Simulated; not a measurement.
Input and command of a plane-wave DFT calculation:

```yaml
crystal:
  lattice:
    - [3.9819659806, 0.0, 0.0]
    - [-1.9909829903, 3.4484836962, 0.0]
    - [0.0, 0.0, 5.3175582829]
  atoms:
    - { symbol: Mn, position: [0.0, 0.0, 0.5], spin: 4.0 }
    - { symbol: Mn, position: [0.0, 0.0, 0.0], spin: -4.0 }
    - { symbol: Ni, position: [0.3333333333, 0.6666666667, 0.75] }
    - { symbol: Ni, position: [0.6666666667, 0.3333333333, 0.25] }
    - { symbol: Ge, position: [0.6666666667, 0.3333333333, 0.75] }
    - { symbol: Ge, position: [0.3333333333, 0.6666666667, 0.25] }
basis:
  ecutwfc: 420
kpoints:
  mp_grid: { grid: [12, 12, 8] }
hamiltonian:
  xc: pbesol
scf:
  occupations: { method: gaussian, width: 0.1 }
  lower_state_search: "off"
output:
  forces: true
  stress: true
  eigenvalues: true
  populations: true
magnetization:
  spin_polarized: true
```

```bash
dft run input.yaml --threads 1 --pin off --max-ram 2560MiB --backend cpu --events-out ev --progress --plain --runs-dir out
```

Processor: Arm Neoverse V1, 1 thread, on a host shared with other jobs.

Question: How long does it run, and how much memory does it take?

Answer: About 110 s on 1 thread of Arm Neoverse V1 (shared host), peak memory 0.99 GiB. It solves 62 bands at 131 k points (the mesh reduced by the symmetry that the task leaves, which can be less than the crystal's) with about 1421 plane waves, in 15 SCF iterations.
